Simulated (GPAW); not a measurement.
The system is YS.

```
CELL_PARAMETERS angstrom
0.00000 2.74365 2.74365
2.74365 0.00000 2.74365
2.74365 2.74365 0.00000
ATOMIC_POSITIONS crystal
Y 0.50000 0.50000 0.50000
S 0.00000 0.00000 0.00000
```

- Program: GPAW 26.7.0
- Task: single point
- Functional: PBE
- Potentials or basis: GPAW PAW data sets (gpaw-data 1.2.1)
- Cutoff: 600 eV
- Basis: pw
- k mesh: 8 × 8 × 8
- Occupations: fermi-dirac, width 0.05 eV
- Spin: no spin polarisation

On this cell: pressure 2.0 GPa; largest force zero by symmetry; band gap on the k mesh none (metal or under the smearing width).

The same run follows on a disturbed copy (atoms moved at random, drawn with an rms of 0.05 Å):

```xyz
2
Lattice="0.0000 2.7437 2.7437 2.7437 0.0000 2.7437 2.7437 2.7437 0.0000" Properties=species:S:1:pos:R:3 pbc="T T T"
Y     2.7196    2.7114    2.7405
S     0.0395   -0.0153    0.0007
```

**Question.** What changes?

**Answer.** The energy (extrapolated to zero smearing) moves by +8.2 meV/atom; pressure 2.2 GPa; largest force 0.493 eV/Å; band gap on the k mesh none (metal or under the smearing width).

Forces on the atoms (eV/Å):
```
Y    0.476  0.124  0.029
S   -0.476 -0.124 -0.029
```

Stress tensor (GPa, compression positive):
```
 2.56 -0.03 -0.01
-0.03  2.01  0.00
-0.01  0.00  1.97
```

Run times: of two timed runs behind this (PBE single point; inputs of 2 atoms), the shorter took 18 s of wall time and the longer 2.4 min, on one thread of Arm Neoverse V1. The hosts were shared, so the times are rough.
